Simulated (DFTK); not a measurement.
Set up this calculation in DFTK 0.8.2, as the native input.

| Item | Value |
| --- | --- |
| Task | equation of state |
| Functional | PBE |
| Potentials or basis | cp2k.nc.sr.pbe.v0_1.semicore.gth (PBE, GTH) |
| Cutoff | 735 eV |
| k mesh | 6 × 6 × 6 |
| Occupations | fermi-dirac, width 0.05 eV |
| Spin | no spin polarisation |
| Valence electrons | Sb 5 |
| Volume scales | [0.94, 0.96, 0.98, 1.0, 1.02, 1.04, 1.06] |
| SCF tolerance on the density | 1e-06 |

Sb:

```
Sb
1.0
     2.15420    1.24373    3.75800
    -2.15420    1.24373    3.75800
     0.00000   -2.48746    3.75800
Sb
2
Direct
  0.76651 0.76651 0.76651
  0.23349 0.23349 0.23349
```

The input as run:

run.jl

```julia
using DFTK
using PseudoPotentialData
using Unitful, UnitfulAtomic
using LinearAlgebra, Printf
include("save.jl")
disable_threading()

# lattice vectors are the columns
lattice = austrip(1u"Å") * [        2.1542        -2.1542            0.0;
             1.2437279499   1.2437279499  -2.4874558998;
                    3.758          3.758          3.758]
symbols   = [:Sb, :Sb]
positions = [[0.76651, 0.76651, 0.76651],
             [0.23349, 0.23349, 0.23349]]
pseudopotentials = PseudoFamily("cp2k.nc.sr.pbe.v0_1.semicore.gth")
elements = Dict(s => ElementPsp(s, pseudopotentials) for s in unique(symbols))
atoms    = [elements[s] for s in symbols]

build_model(lattice, positions; symmetries=true) =
    model_DFT(lattice, atoms, positions;
              functionals=PBE(),
              temperature=austrip(0.05u"eV"),
              smearing=Smearing.FermiDirac(),
              symmetries)
Ecut  = 27.0  # hartree
kgrid = [6, 6, 6]
tol   = 1e-6
to_GPa = ustrip(uconvert(u"GPa", 1u"hartree/bohr^3"))

results["points"] = []
for scale in [0.94, 0.96, 0.98, 1.0, 1.02, 1.04, 1.06]
    println("\n=== scale = ", scale)
    model = build_model(cbrt(scale) * lattice, positions)
    basis = PlaneWaveBasis(model; Ecut, kgrid)
    t0 = time()
    scfres = self_consistent_field(basis;
                                   tol,
                                   nbandsalg=AdaptiveBands(model; n_bands_converge=10))
    seconds = time() - t0
    @printf "SCF: %d iterations, %.1f s\n" scfres.n_iter seconds
    forces = compute_forces_cart(scfres)
    stress = compute_stresses_cart(scfres)
    @printf "V = %.5f Å^3  F = %.8f Ha  max force = %.5f eV/Å  p = %.4f GPa\n" ustrip(auconvert(u"Å^3", model.unit_cell_volume)) scfres.energies.total ustrip(auconvert(u"eV/Å", maximum(norm, forces))) (-tr(stress) / 3 * to_GPa)
    push!(results["points"], save_scf!(scfres; forces, stress, d=Dict{String,Any}("seconds" => seconds, "n_matvec" => get(scfres, :n_matvec, 0))))
end

# third-order Birch-Murnaghan fit in x = V^(-2/3)
V = [0.94, 0.96, 0.98, 1.0, 1.02, 1.04, 1.06] * abs(det(lattice))
E = [p["total"] for p in results["points"]]
x = V .^ (-2 / 3)
c = [x .^ 0 x x .^ 2 x .^ 3] \ E
Δ = c[3]^2 - 3c[2] * c[4]
if Δ > 0
    x0 = (-c[3] + sqrt(Δ)) / 3c[4]
    B0 = 4 / 9 * x0^(7 / 2) * (2c[3] + 6c[4] * x0)
    @printf "V0 = %.4f Å^3  B0 = %.2f GPa\n" ustrip(auconvert(u"Å^3", x0^(-3 / 2))) B0 * to_GPa
end
```

Potentials or basis: cp2k.nc.sr.pbe.v0_1.semicore.gth (PBE, GTH).

Run with:

```sh
$ julia --threads=1 run.jl  # save.jl only writes the numbers to a file and isn't shown; printed stress counts tension as positive; times include loading and compiling
```

It gave:

- Equilibrium volume: 31.94 Å³/atom (rough: see the caveat)
- Bulk modulus at fixed shape and positions: 51 GPa (rough)

Caveat: the minimum lies near or beyond the end of the volumes run; GTH potentials come without recommended cutoffs, and this one wasn't checked for convergence; the cell was scaled at fixed shape and fractional positions, which overstates the stiffness of a crystal with free parameters, most of all of layers and chains.

It took 5.3 min on 1 thread of Intel(R) Xeon(R) 6975P-C (Granite Rapids), with other jobs on the host, peak memory 1.8 GiB.
